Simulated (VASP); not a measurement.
A run of VASP 6.6.1 is set up as follows.

Contents of INCAR:

```
SYSTEM = LiBr
ALGO = Normal
EDIFF = 1E-6
EDIFFG = -0.02
ENCUT = 600
GGA = PE
IBRION = 2
ISIF = 3
ISMEAR = 0
IVDW = 12
LASPH = .True.
LCHARG = .False.
LREAL = .False.
LWAVE = .False.
NELM = 100
NSW = 70
PREC = Accurate
SIGMA = 0.02
```

File KPOINTS:

```
k-points
0
Gamma
  6 6 4
  0 0 0
```

The input POSCAR:

```
LiBr
1.0
    4.1398711200      0.0000000000      0.0000000000
   -2.0699355600      3.5852334500      0.0000000000
    0.0000000000      0.0000000000      6.6932916600
Li Br
2 2
Direct
    0.6666666900      0.3333333400      0.8768752200
    0.3333333400      0.6666666900      0.3768752500
    0.6666666900      0.3333333400      0.4981227500
    0.3333333400      0.6666666900      0.9981227500
```

Potentials or basis: VASP PAW PBE potentials, release 64 (Li_sv, Br).

The run is started by

```console
$ cat potpaw_PBE.64/Li_sv/POTCAR potpaw_PBE.64/Br/POTCAR > POTCAR
$ mpirun -np 1 vasp_std > vasp.out
```

Q: Estimate the band gap on the k mesh.

A: 5.11 eV, direct.

Q: Estimate the relaxed volume.

A: 23.90 Å³/atom.

Q: What does it give for the relaxed cell?

A: a = 4.089 Å, b = 4.089 Å, c = 6.601 Å, α = 90.00°, β = 90.00°, γ = 120.00°.

Q: What does it give for the space group after relaxing (to 0.05 Å)?

A: P6_3mc (No. 186).

Final structure:
```cif
data_structure
_symmetry_space_group_name_H-M 'P 1'
_symmetry_Int_Tables_number 1
_cell_length_a 4.0893
_cell_length_b 4.0893
_cell_length_c 6.6006
_cell_angle_alpha 90.000
_cell_angle_beta 90.000
_cell_angle_gamma 120.000
_cell_volume 95.59
loop_
_atom_site_label
_atom_site_type_symbol
_atom_site_fract_x
_atom_site_fract_y
_atom_site_fract_z
_atom_site_occupancy
Li1 Li 0.66667 0.33333 0.87681 1
Li2 Li 0.33333 0.66667 0.37681 1
Br1 Br 0.66667 0.33333 0.49819 1
Br2 Br 0.33333 0.66667 0.99819 1
```

Caveat: the cutoff is under 1.25 times the usual one of these potentials, so pressure, stress and relaxed cells hold a basis-set (Pulay) error. A k mesh can miss the band edges.

The PBE+D3(BJ) cell relaxation behind this (4 atoms in its input) took 78 s (wall time) on one MPI rank of Intel Xeon Platinum 8488C (Sapphire Rapids). The host was shared, so the time is rough.
